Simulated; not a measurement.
## Calculated electric field gradients for H₈N₂O

The cell is a computed structure from the Materials Project (it need not be an observed phase).

```
CELL_PARAMETERS angstrom
8.82431 0.00000 0.00000
0.00000 4.44350 0.00000
0.00000 0.00000 8.75880
ATOMIC_POSITIONS crystal
H 0.85347 0.25000 0.30031
H 0.83101 0.55026 0.49836
H 0.58753 0.56542 0.36964
H 0.56845 0.25000 0.58436
H 0.58753 0.93458 0.36964
H 0.83101 0.94974 0.49836
H 0.68184 0.25000 0.17114
H 0.01953 0.25000 0.42619
H 0.35346 0.25000 0.19969
H 0.18184 0.25000 0.32886
H 0.08753 0.56542 0.13036
H 0.33101 0.55026 0.00164
H 0.06845 0.25000 0.91564
H 0.51953 0.25000 0.07380
H 0.33101 0.94974 0.00164
H 0.08753 0.93458 0.13036
H 0.14653 0.75000 0.69969
H 0.16899 0.44974 0.50164
H 0.41247 0.43458 0.63036
H 0.98047 0.75000 0.57381
H 0.16899 0.05026 0.50164
H 0.41247 0.06542 0.63036
H 0.43155 0.75000 0.41564
H 0.31816 0.75000 0.82886
H 0.64653 0.75000 0.80031
H 0.66899 0.05026 0.99836
H 0.93155 0.75000 0.08436
H 0.81816 0.75000 0.67114
H 0.66899 0.44974 0.99836
H 0.48047 0.75000 0.92619
H 0.91247 0.06542 0.86964
H 0.91247 0.43458 0.86964
N 0.63636 0.25000 0.06218
N 0.13636 0.25000 0.43782
N 0.36364 0.75000 0.93782
N 0.86364 0.75000 0.56218
N 0.47800 0.25000 0.65764
N 0.97800 0.25000 0.84236
N 0.52200 0.75000 0.34236
N 0.02200 0.75000 0.15764
O 0.79309 0.25000 0.39387
O 0.29309 0.25000 0.10613
O 0.20691 0.75000 0.60613
O 0.70691 0.75000 0.89387
```

Sites (sets of like atoms) are named by element and the number of their first atom in this list.

The numbers come from a DFT calculation (PBE, plane waves and PAW, scalar-relativistic, 420 eV cutoff, Γ-centred 3×5×3 k-points, Fermi–Dirac smearing 0.02 eV).

V_zz is the principal component of the electric field gradient with the largest magnitude, η = (V_xx − V_yy)/V_zz and C_Q = eQV_zz/h. Directions are in the Cartesian axes of the cell vectors above, for the atom listed; none is given where the gradient is under 0.02 or η is above 0.95.

Question: Which values are expected at the nuclei?

Answer: 

```
site  first atom                             first shell  V_zz (10²¹ V/m²)     η  direction of V_zz (x, y, z)
  H1           1                           1 O at 0.98 Å              4.25  0.06              -0.54 0.00 0.84
  H2           2       1 N at 1.09 Å; also 1 O at 1.65 Å              1.48  0.07               0.30 0.83 0.48
  H3           3       1 N at 1.03 Å; also 1 O at 2.30 Å              3.26  0.12             -0.55 0.81 -0.21
  H4           4                           1 N at 1.02 Å              3.56  0.12              0.79 0.00 -0.61
  H7           7       1 N at 1.04 Å; also 1 O at 2.18 Å              2.97  0.04               0.41 0.00 0.91
  H8           8       1 N at 1.04 Å; also 1 O at 2.02 Å              2.85  0.03               0.99 0.00 0.10
 N33          33                      4 H at 1.04–1.09 Å             -1.83  0.95                            –
 N37          37                      3 H at 1.02–1.03 Å             -7.85  0.05               0.30 0.00 0.95
   O          41  1 H at 0.98 Å; also 3 H at 1.65–2.02 Å             13.71  0.10              -0.52 0.00 0.86
```

At H2, H3, H4, H7 and H8 V_zz points along its bond to N (within 3°) in each case. At H1 V_zz points along its bond to O (within 1°). At N37 V_zz stands upright on the plane through its three neighbours (within 2°).

The largest force is 0.3 eV/Å, so the atoms aren't at the calculated equilibrium and relaxing them would move these values. The lattice is static: at room temperature ammonium and NH₃ may turn and average the couplings of their hydrogen. Where η is near 1 the sign of V_zz means little.

Hardware: 1 thread of Intel Xeon Platinum 8375C CPU @ 2.90GHz (Ice Lake) (x86_64; 44 cores open to the job, memory cap 2.5 GiB, no GPU), a shared host with a load of 0.4 a core. Wall time 27 s, CPU time 27 s, peak memory 0.76 GiB.
